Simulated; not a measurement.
# TlCrS2: a single-point run

Wanted: a converged single-point run for TlCrS2, and a check of what comes out. The structure is shown as the input types it.

Method: Kohn-Sham DFT, with the functional, basis and potentials that each input names (as first typed).

1 further run of the same task is left out (it didn't finish).

### 1 The system as given

It takes space group R3m (No. 160, trigonal). Conventional cell: a = 3.538 Å, b = 3.538 Å, c = 21.920 Å, α = 90.00°, β = 90.00°, γ = 120.00°. Cr (site symmetry 3m) is surrounded by 6 S at 2.39 Å. Around Tl (site symmetry 3m) lie 6 S at 3.16 Å and 6 Tl at 3.54 Å. S (site symmetry 3m) is surrounded by 3 Cr at 2.39 Å and 3 Tl at 3.16 Å.

Structure file:

```cif
data_structure
_symmetry_space_group_name_H-M 'R3m:H'
_symmetry_Int_Tables_number 160
_cell_length_a 3.5380
_cell_length_b 3.5380
_cell_length_c 21.9200
_cell_angle_alpha 90.000
_cell_angle_beta 90.000
_cell_angle_gamma 120.000
_cell_volume 237.62
loop_
_atom_site_label
_atom_site_type_symbol
_atom_site_symmetry_multiplicity
_atom_site_Wyckoff_symbol
_atom_site_fract_x
_atom_site_fract_y
_atom_site_fract_z
_atom_site_occupancy
Cr1 Cr 3 a 0.00000 0.00000 0.00000 1
Tl1 Tl 3 a 0.66667 0.33333 0.16663 1
S1 S 3 a 0.33333 0.66667 0.27667 1
S2 S 3 a 0.33333 0.66667 0.05667 1
```

### 2 Input and run

Contents of input.yaml:

```yaml
crystal:
  lattice:
    - [1.769, 1.0213326262, 7.3066666667]
    - [-1.769, 1.0213326262, 7.3066666667]
    - [0.0, -2.0426652524, 7.3066666667]
  atoms:
    - { symbol: Cr, position: [0.0, 0.0, 0.0], spin: 3.0 }
    - { symbol: Tl, position: [0.1667, 0.1667, 0.1667] }
    - { symbol: S, position: [0.39, 0.39, 0.39] }
    - { symbol: S, position: [0.61, 0.61, 0.61] }
magnetization:
  spin_polarized: true
kpoints:
  mp_grid: { grid: [11, 11, 11] }
scf:
  occupations: { method: fermi_dirac, width: 0.05 }
  max_iter: 50
hamiltonian:
  xc: pbe
  pseudopotentials: { kind: paw }
  hubbard: { sites: [{ species: Cr, l: d, u_eff: 20.0 }] }
output:
  forces: true
  stress: true
  eigenvalues: true
  populations: true
```

On the command line:

```console
dft run input.yaml --threads 2 --pin off --max-ram 6144MiB --backend cpu --events-out ev --progress --plain --runs-dir out
```

The program printed:

```text
basis.fft_grid_basis auto: the FFT boxes are laid along the combinations [[1, 0, -1], [0, 1, -1], [0, 0, 1]] of the cell's own vectors, 3.538, 3.538 and 7.587 Å long. The dense box has 24×24×54 points. Along the cell's own vectors, as sized, it would have 54×54×54, 5.06 times as many. Of the 6 symmetry operations that the crystal satisfies within crystal.symmetry.tolerance (time reversal apart; of a slab, those that keep its plane) the dense box along the cell's own vectors carries 6, and the one as laid loses 4 of those. basis.fft_grid_basis: typed keeps the cell's own vectors: state it where this run's energies or levels are differenced outside the engine with another run's, or held beside a run that keeps those vectors.
Cr: projections on atomic orbitals take those of the free atom [Ne] 3s2 3p6 3d5 4s1, of charge +0.00 (hamiltonian.pseudopotentials.projection_atoms); the dataset's partial waves leave at most 7.0e-7 of an orbital's norm unspanned inside its sphere
Tl: projections on atomic orbitals take those of the free atom [Xe 4f14] 5d10 6s2 6p1, of charge +0.00 (hamiltonian.pseudopotentials.projection_atoms); the dataset's partial waves leave at most 3.0e-5 of an orbital's norm unspanned inside its sphere
S: projections on atomic orbitals take those of the free atom [Ne] 3s2 3p4, of charge +0.00 (hamiltonian.pseudopotentials.projection_atoms); the dataset's partial waves leave at most 1.6e-7 of an orbital's norm unspanned inside its sphere
Engine: dft
Pseudopotentials: kind: paw
Pseudopotential: Cr, paw, valence charge 14, recommended cutoff 420 eV (normal)
Pseudopotential: Tl, paw, valence charge 13, recommended cutoff 420 eV (normal)
Pseudopotential: S, paw, valence charge 6, recommended cutoff 420 eV (normal)
Functional definition: PBE
  parameter kappa = 0.804
  parameter beta = 0.06672455060314922
  exchange = pbe_x(kappa = kappa, mu = beta*pi^2/3)
  correlation = pbe_c(beta = beta)
Crystal: 4 atoms, lattice volume = 79.207 Å³
Basis set: ecut = 420 eV, 1531 PW (Γ), FFT grids on a1−a3, a2−a3, a3, exchange–correlation on 48×48×108 points (8 copies of the dense FFT grid, shifted against one another)
Bands: 26, of which v1, the nominal top of the filled ones, is band 20 counted from 1 (19 counted from 0)
Symmetry: 6 space group operations
Space group: R3m (ITA 160), of the structure as read, at distance tolerance 4.3e-5 Å
Magnetic group: BNS 160.65 (UNI 1295), of the structure as read, at distance tolerance 4.3e-5 Å
k-points: 146 of 1331 (time reversal used)
Non-local potential: Cr, projectors of the file, l = 0: 3, l = 1: 2, l = 2: 3, l = 3: 1
Non-local potential: Tl, projectors of the file, l = 0: 2, l = 1: 2, l = 2: 2, l = 3: 1
Non-local potential: S, projectors of the file, l = 0: 2, l = 1: 2, l = 2: 2
PAW form: soft (Blöchl's): semilocal exchange-correlation on the pseudo side does not see the compensation charge
PAW one-centre angular grid: Cr, 590 points (default); XC on 64 Gauss nodes
PAW one-centre angular grid: Tl, 590 points (default); XC on 64 Gauss nodes
PAW one-centre angular grid: S, 110 points (default); XC on 64 Gauss nodes
Initial density: superposition of atomic densities (chi_scale 0.1, normalization cell, long waves kept (reshape's long-wave potential 0.33 eV rms))
Starting moments: Σ|m| = 3 μB on 1 of 4 sites
Initial wavefunctions: pseudopotential atomic-orbital guess
Functional: x = pbe(κ = 0.804, μ = 0.2195149727645171), c = pbe(β = 0.06672455060314922)
iter 1 solved again at ethr=1.13e-3 eV; its pass at ethr=3.10e-3 eV (dr2=4.39e-1 eV) is discarded
SCF iter   1: F=—  HF=-16616.993912 eV  |F-HF|=—  |Δ(HF+E_count)|=         —  Δρ=3.86e-2 (↑3.74e-2 ↓3.86e-2)  dr2=4.38e-1  dr2_m=9.60e-1  M=3.217 μB ∫|m|=5.171 μB  β_m=1.00  ethr=1.13e-3  ⟨swp⟩=1.0  Hψ=41753  notcnv=0
preconditioner: auto → Kerker (q_TF=auto, 2.424 Å⁻¹)  [metal: Δε(μ)=0.008 eV  Ē_g=12.651 eV  σ=0.050 eV  W_gap=0.04  n_scr=22 (ndim 8)  ℏωp=23.2 eV  f_vac=0.000  D(μ)=1.62/eV (n_scr^D=4)]
spin=Collinear: Kerker preconditioning applied to the charge; magnetization (m = ρ↑ − ρ↓) channel mixes plain (no charge-response kernel on spin).
SCF iter   2: F=—  HF=-16618.693932 eV  |F-HF|=—  |Δ(HF+E_count)|=    1.70e0  Δρ=1.06e-2 (↑1.06e-2 ↓9.13e-3)  dr2=2.51e-1  dr2_m=2.46e-2  M=3.083 μB ∫|m|=5.637 μB  β_m=1.00  ethr=1.12e-3  ⟨swp⟩=2.6  Hψ=19590  notcnv=0  defer=403
SCF iter   3: F=—  HF=-16619.499797 eV  |F-HF|=—  |Δ(HF+E_count)|=   8.06e-1  Δρ=3.32e-3 (↑3.32e-3 ↓3.19e-3)  dr2=5.05e-2  dr2_m=2.08e-3  M=3.043 μB ∫|m|=5.756 μB  β_m=1.00  ethr=6.44e-4  ⟨swp⟩=2.4  Hψ=14091  notcnv=0  defer=433
SCF iter   4: F=—  HF=-16619.938774 eV  |F-HF|=—  |Δ(HF+E_count)|=   4.39e-1  Δρ=2.62e-3 (↑1.99e-3 ↓2.62e-3)  dr2=1.88e-2  dr2_m=1.02e-3  M=3.039 μB ∫|m|=5.826 μB  β_m=1.00  ethr=1.30e-4  ⟨swp⟩=2.6  Hψ=13899  notcnv=0  defer=425
SCF iter   5: F=—  HF=-16620.158976 eV  |F-HF|=—  |Δ(HF+E_count)|=   2.20e-1  Δρ=3.15e-3 (↑3.15e-3 ↓8.22e-4)  dr2=7.84e-3  dr2_m=1.91e-3  M=3.043 μB ∫|m|=5.883 μB  β_m=1.00  ethr=4.83e-5  ⟨swp⟩=2.1  Hψ=14794  notcnv=0  defer=425
SCF iter   6: F=—  HF=-16620.274335 eV  |F-HF|=—  |Δ(HF+E_count)|=   1.15e-1  Δρ=1.93e-3 (↑1.93e-3 ↓9.11e-4)  dr2=5.61e-3  dr2_m=2.89e-4  M=3.043 μB ∫|m|=5.905 μB  β_m=1.00  ethr=2.01e-5  ⟨swp⟩=2.0  Hψ=11907  notcnv=0  defer=426
SCF iter   7: F=—  HF=-16620.336283 eV  |F-HF|=—  |Δ(HF+E_count)|=   6.19e-2  Δρ=6.79e-4 (↑6.79e-4 ↓3.81e-4)  dr2=3.22e-4  dr2_m=5.61e-5  M=3.042 μB ∫|m|=5.909 μB  β_m=0.30  ethr=1.44e-5  ⟨swp⟩=2.0  Hψ=14874  notcnv=0  defer=426
Mixer restart at iter 7: flushing history
spin-set hold released at iteration 7 (site moments contracting): the magnetisation degrees of freedom join the quasi-Newton model from the next iteration; the mixer history was flushed
SCF iter   8: F=—  HF=-16620.369513 eV  |F-HF|=—  |Δ(HF+E_count)|=   3.32e-2  Δρ=8.08e-4 (↑8.08e-4 ↓3.13e-4)  dr2=9.56e-4  dr2_m=1.10e-4  M=3.045 μB ∫|m|=5.925 μB  β_m=0.65  ethr=8.27e-7  ⟨swp⟩=2.4  Hψ=13457  notcnv=0  defer=426
SCF iter   9: F=—  HF=-16620.407004 eV  |F-HF|=—  |Δ(HF+E_count)|=   3.75e-2  Δρ=5.81e-4 (↑5.81e-4 ↓3.74e-4)  dr2=4.83e-4  dr2_m=3.25e-5  M=3.048 μB ∫|m|=5.959 μB  β_m=0.66  ethr=8.27e-7  ⟨swp⟩=3.0  Hψ=16610  notcnv=0  defer=424
SCF iter  10: F=—  HF=-16620.407020 eV  |F-HF|=—  |Δ(HF+E_count)|=   1.57e-5  Δρ=3.93e-4 (↑3.93e-4 ↓1.85e-4)  dr2=3.96e-4  dr2_m=1.86e-5  M=3.048 μB ∫|m|=5.964 μB  β_m=0.82  ethr=8.27e-7  ⟨swp⟩=2.0  Hψ=13021  notcnv=0  defer=424
SCF iter  11: F=—  HF=-16620.406985 eV  |F-HF|=—  |Δ(HF+E_count)|=   3.42e-5  Δρ=1.73e-4 (↑1.73e-4 ↓6.68e-5)  dr2=2.01e-5  dr2_m=6.30e-6  M=3.047 μB ∫|m|=5.966 μB  β_m=0.91  ethr=8.27e-7  ⟨swp⟩=2.1  Hψ=12903  notcnv=0  defer=424
SCF iter  12: F=—  HF=-16620.406990 eV  |F-HF|=—  |Δ(HF+E_count)|=   4.05e-6  Δρ=2.33e-5 (↑2.33e-5 ↓1.46e-5)  dr2=1.40e-6  dr2_m=7.53e-8  M=3.047 μB ∫|m|=5.966 μB  β_m=0.95  ethr=5.14e-8  ⟨swp⟩=2.0  Hψ=12762  notcnv=0  defer=430
SCF iter  13: F=—  HF=-16620.406990 eV  |F-HF|=—  |Δ(HF+E_count)|=   3.35e-7  Δρ=5.27e-6 (↑5.27e-6 ↓3.69e-6)  dr2=1.61e-7  dr2_m=2.61e-9  M=3.047 μB ∫|m|=5.966 μB  β_m=0.98  ethr=3.58e-9  ⟨swp⟩=2.0  Hψ=12422  notcnv=0  defer=430
SCF iter  14: F=-16620.406990 eV  HF=-16620.406990 eV  |F-HF|=1.71e-9  |Δ(HF+E_count)|=   1.34e-8  Δρ=1.36e-6 (↑1.03e-6 ↓1.36e-6)  dr2=8.72e-9  dr2_m=1.37e-10  M=3.047 μB ∫|m|=5.966 μB  ethr=2.56e-10  ⟨swp⟩=8.1  Hψ=30024  notcnv=0
SCF 1 converged in 14 iterations: F = -16620.406990 eV  dr2 = 8.72e-9
SCF converged after 14 iterations
Magnetization: 3.0467 μB (21.0233 up, 17.9767 down)
Absolute magnetization: 5.9607 μB (∫|ρ↑−ρ↓|, with the PAW one-centre terms)
Spin contamination: 1.4765 ħ² per cell (⟨S²⟩ above its minimum at these occupations)
Per-site moments (μB) at R_I (Å): [(3.8765087005656493, 0.9861577162299467), (-0.048021221703621025, 1.3033200893074772), (-0.5453174953477451, 0.9861577162299467), (-0.5414093023167231, 0.9861577162299467)]
Free energy (F): -16620.406990 eV
Harris-Foulkes:  -16620.406990 eV  (|F-HF|=1.71e-9)
Internal energy: -16620.395132 eV  (E = F + TS)
E sigma→0 (E₀):  -16620.401061 eV
Entropy (-TS):   -0.011858 eV (-2.965 meV/atom)
Fermi energy:    9.232277 eV
--- Per-component energies (eV) ---
  E_band       = -245.943892
  E_kinetic    = 899.864126
  E_local      = -3197.178507  (includes V_loc(G=0)·N_el)
  E_nonlocal   = 466.152252
  E_hartree    = 1328.394925
  E_xc         = -565.919958
  E_vxc        = -496.591775  (∫ρ·V_xc dr)
  E_hubbard    = 3.723259  (on-site DFT+U / exact-exchange correction)
  E_vhub       = -41.364564  (the Hubbard potential's part of the band-sum identity)
  E_paw        = -12567.869461  (= ΣΔE_a)
  E_vpaw       = -533.613481  (= ΣTr[D̂ρ^β])
  E_aug_tail   = 0.000421  (compensation charges beyond the density's cutoff)
  E_ewald      = -2987.562188
  E_smearing   = -0.011858  (= −TS)
  E_closure    = 0.000000  (closes the sum)
  Σ components = -16620.406990   (vs F -16620.406990, Δ=0.00e0)
--- Forces (eV/Å), atoms counted from 1 ---
  atom   1  Cr     0.00000000    -0.00000000    -0.09242314
  atom   2  Tl     0.00000000    -0.00000000     0.05658467
  atom   3  S     -0.00000000    -0.00000000     2.89282213
  atom   4  S      0.00000000     0.00000000    -2.85697228
  max |Σ_I F_I| component: 1.14e-5 eV/Å
--- Stress (GPa, compression-positive) ---
       23.316016       0.000000       0.000000
        0.000000      23.316016       0.000000
        0.000000       0.000000      14.017931
  P = ⅓ Tr σ = 20.2167 GPa (202.167 kbar)
--- Band table (eV; the first three rows and the last of 292) ---
  k-point 0 ↑: bands = ["-60.7690", "-32.2475", "-32.2475", "-32.2339", "-4.3656", "-2.5188", "-1.8628", "-1.8586", "-1.8586", "-1.5365", "-1.5365", "-1.1875", "-0.2436", "-0.2436", "1.5233", "1.5233", "2.6411", "7.5434", "8.1480", "9.3463", "9.3463", "10.9842", "10.9842", "14.6307", "15.3392", "16.9448"]
  k-point 1 ↑: bands = ["-60.7679", "-32.2505", "-32.2482", "-32.2338", "-4.2667", "-2.7075", "-1.8735", "-1.8338", "-1.8297", "-1.5412", "-1.5338", "-1.0751", "-0.3173", "-0.1693", "1.5139", "1.7335", "2.6873", "7.5974", "7.9498", "9.2498", "9.2954", "10.4988", "10.9033", "14.8693", "15.5653", "16.6204"]
  k-point 2 ↑: bands = ["-60.7660", "-32.2579", "-32.2500", "-32.2332", "-4.0089", "-3.0917", "-1.9109", "-1.7620", "-1.7512", "-1.5610", "-1.5536", "-0.8030", "-0.4854", "0.0312", "1.5019", "2.2447", "2.8824", "7.0115", "8.2982", "8.8432", "8.9455", "9.7447", "10.7475", "14.5052", "14.8324", "16.1882"]
  k-point 145 ↓: bands = ["-56.5716", "-28.1120", "-28.1097", "-28.0991", "-4.4746", "-3.3219", "-1.8895", "-1.8471", "-1.8343", "-1.5782", "-1.5667", "2.2977", "4.9690", "7.7972", "8.0181", "8.3401", "8.6876", "9.3912", "13.6013", "15.3969", "16.3902", "17.0165", "18.1082", "18.5925", "18.9903", "19.0242"]
Occupation matrices written to <dir>
--- Löwdin populations: 4 sites ---
  site symbol       q [e]    m [muB]
     0     Cr     13.3526     4.6611
     1     Tl     12.8402    -0.0418
     2      S      6.3249    -0.8166
     3      S      6.3315    -0.8067
  spilling = 0.003864 (of n_electrons = 39.000000)
```

Run time: 63 s. Hardware: 2 threads of Arm Neoverse V1, shared host; peak memory 0.81 GiB.

### 3 Checking the result

The program finished normally, with warnings (filled band counts differ across k points). It gives a pressure of 20 GPa and a largest force of 2.9 eV/Å, which is large; a structure far from rest gives such values too, whatever the setting.

Look at the input: hamiltonian.hubbard.sites is [{species: Cr, l: d, u_eff: 20.0}]. The U is far outside the few eV that correlated shells need; it reshapes the shell's occupations.

Run again and compare: delete hamiltonian.hubbard.sites.

### 4 A check with that setting changed

Level of this run: DFT, PBE, PAW with the program's default frozen-core files, scalar-relativistic.

Besides the cure, the input differs in scf.max_iter, output requests.

Edit input.yaml of step 2 so:

```diff
@@ -16,3 +16,2 @@
   occupations: { method: fermi_dirac, width: 0.05 }
-  max_iter: 50
 hamiltonian:
@@ -20,3 +19,2 @@
   pseudopotentials: { kind: paw }
-  hubbard: { sites: [{ species: Cr, l: d, u_eff: 20.0 }] }
 output:
@@ -25,2 +23,3 @@
   eigenvalues: true
+  hubbard: { sites: [{ species: Cr, l: d }] }
   populations: true
```

On the command line:

```console
dft run input.yaml --threads 2 --pin off --max-ram 6144MiB --backend cpu --events-out ev --progress --plain --runs-dir out
```

Excerpt of the output:

```text
[...]
Basis set: ecut = 420 eV, 1531 PW (Γ), FFT grids on a1−a3, a2−a3, a3, exchange–correlation on 48×48×108 points (8 copies of the dense FFT grid, shifted against one another)
[...]
Magnetic group: BNS 160.65 (UNI 1295), of the structure as read, at distance tolerance 4.3e-5 Å
k-points: 146 of 1331 (time reversal used)
[...]
SCF iter   1: F=—  HF=-16628.651697 eV  |F-HF|=—  |Δ(HF+E_count)|=         —  Δρ=3.64e-2 (↑3.64e-2 ↓2.89e-2)  dr2=3.90e0  dr2_m=1.10e-1  M=2.686 μB ∫|m|=2.881 μB  β_m=0.30  ethr=3.10e-3  ⟨swp⟩=6.0  Hψ=31409  notcnv=0
[...]
preconditioner: auto → Kerker (q_TF=auto, 2.424 Å⁻¹)  [metal: Δε(μ)=0.002 eV  Ē_g=10.378 eV  σ=0.050 eV  W_gap=0.01  n_scr=22 (ndim 8)  ℏωp=23.2 eV  f_vac=0.000  D(μ)=2.45/eV (n_scr^D=22)]
[...]
SCF iter   2: F=—  HF=-16628.423490 eV  |F-HF|=—  |Δ(HF+E_count)|=   2.28e-1  Δρ=2.10e-2 (↑1.72e-2 ↓2.10e-2)  dr2=8.64e-1  dr2_m=1.23e-1  M=2.892 μB ∫|m|=3.119 μB  β_m=0.41  ethr=3.10e-3  ⟨swp⟩=2.5  Hψ=14496  notcnv=0  defer=261
[...]
SCF iter  11: F=—  HF=-16628.295937 eV  |F-HF|=—  |Δ(HF+E_count)|=   2.55e-7  Δρ=3.36e-6 (↑3.36e-6 ↓2.90e-6)  dr2=7.67e-8  dr2_m=2.31e-10  M=2.978 μB ∫|m|=3.249 μB  β_m=0.97  ethr=2.18e-9  ⟨swp⟩=2.0  Hψ=10223  notcnv=0  defer=275
SCF iter  12: F=-16628.295937 eV  HF=-16628.295937 eV  |F-HF|=2.03e-8  |Δ(HF+E_count)|=   2.93e-8  Δρ=2.81e-6 (↑2.81e-6 ↓1.85e-6)  dr2=2.65e-8  dr2_m=2.28e-10  M=2.978 μB ∫|m|=3.249 μB  ethr=1.97e-10  ⟨swp⟩=4.7  Hψ=25715  notcnv=0
[...]
SCF converged after 12 iterations
Magnetization: 2.9776 μB (20.9888 up, 18.0112 down)
[...]
Free energy (F): -16628.295937 eV
[...]
E sigma→0 (E₀):  -16628.293160 eV
[...]
Fermi energy:    10.015916 eV
[...]
  P = ⅓ Tr σ = 4.1555 GPa (41.555 kbar)
[...]
```

Run time: 47 s. Hardware: 2 threads of Arm Neoverse V1, shared host; peak memory 0.71 GiB.

| run | ending | energy change | pressure (GPa) | abs. moment (μB) | force (eV/Å) | cycles | time |
| --- | --- | --- | --- | --- | --- | --- | --- |
| first try | converged | +1.97 eV/atom (U changed: no physical gain or loss) | 20.2 | 5.96 | 2.89 | 14 | 63 s |
| second try | converged | 0 | 4.2 | 3.25 | 0.33 | 12 | 47 s |

### 5 What came out

```
                           quantity                     value
                          first try  converged, 14 SCF cycles
                 fault in the input              unphysical U
                         second try  converged, 12 SCF cycles
energy (zero set by the potentials)            -16628.2959 eV
                           pressure                  4.16 GPa
                    absolute moment                   3.25 μB
                      largest force                0.334 eV/Å
```

Both runs converge, but their results differ; on mending, the pressure goes from 20.2 to 4.2 GPa, the absolute moment goes from 5.96 to 3.25 μB, the largest force goes from 2.89 to 0.33 eV/Å. Only the second answers the question as it was meant. The largest force in the second run is 0.334 eV/Å, so the atoms are not at their relaxed places.
